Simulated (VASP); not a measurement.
A run of VASP 6.6.1 is set up as follows.

INCAR

```
PREC     = Accurate       # precision mode
ENCUT    = 600            # plane-wave cutoff, eV
EDIFF    = 1E-6           # SCF threshold, eV
ISMEAR   = 0              # smearing method
SIGMA    = 0.03           # smearing width, eV
LREAL    = False          # projectors in reciprocal space
LASPH    = True           # aspherical terms in the spheres
NELM     = 80             # most SCF steps
ALGO     = Normal         # electronic algorithm
ISIF     = 3              # what is computed and relaxed
LWAVE    = False          # write WAVECAR
LCHARG   = False          # write CHGCAR
METAGGA  = R2SCAN         # meta-GGA
LMIXTAU  = True         
LUSE_VDW = True         
IVDW_NL  = 2            
BPARAM   = 11.95        
CPARAM   = 0.0093       
IBRION   = 2              # ionic algorithm
NSW      = 90             # ionic steps
EDIFFG   = -0.01          # ionic threshold
```

Contents of KPOINTS:

```
regular mesh
0
Gamma
  12 12 10
```

The input POSCAR:

```
SbAs
1.0
    2.0327141219      1.1735880455      3.7165943000
   -2.0327141219      1.1735880455      3.7165943000
    0.0000000000     -2.3471760909      3.7165943000
Sb As
1 1
Direct
    0.2290984100      0.2290984100      0.2290984100
    0.7708995900      0.7708995900      0.7708995900
```

Potentials or basis: VASP PAW PBE potentials, release 64 (Sb, As).

Command:

```sh
$ cat potpaw_PBE.64/Sb/POTCAR potpaw_PBE.64/As/POTCAR > POTCAR
$ mpirun -np 1 vasp_std > vasp.out
```

**Question.** Predict the relaxed cell.

**Answer.** a = 4.323 Å, b = 4.323 Å, c = 4.323 Å, α = 56.03°, β = 56.03°, γ = 56.03°.

**Question.** Predict the space group after relaxing (to 0.05 Å).

**Answer.** R3m (No. 160).

**Question.** What does it give for the relaxed volume?

**Answer.** 25.94 Å³/atom.

**Question.** Predict the band gap on the k mesh.

**Answer.** None (metal or under the smearing width).

Step by step:
```csv
step,energy change (eV),largest force (eV/Å),pressure (GPa),volume (Å³)
1,0.0000,0.0274,-0.70,53.20
2,-0.0013,0.1202,0.35,52.31
3,-0.0015,0.0954,0.08,52.53
4,-0.0025,0.0592,0.05,52.36
5,-0.0035,0.0099,0.06,52.00
6,-0.0035,0.0244,0.06,51.92
7,-0.0039,0.0157,-0.06,51.95
8,-0.0039,0.0114,-0.10,51.96
9,-0.0039,0.0242,0.15,51.78
10,-0.0040,0.0040,0.01,51.88
```

Caveat: the PAW data sets were made with another functional, which shifts forces and pressure a little; pairwise dispersion overbinds metals, which lowers pressure and volume. The run has no spin-orbit coupling, so splittings on Sb are missing.

Timing: the VASP run behind this (2 atoms in its input) took 54 min (wall time) on one MPI rank of AMD EPYC 9R45 (Zen 5). The host was shared with other jobs.
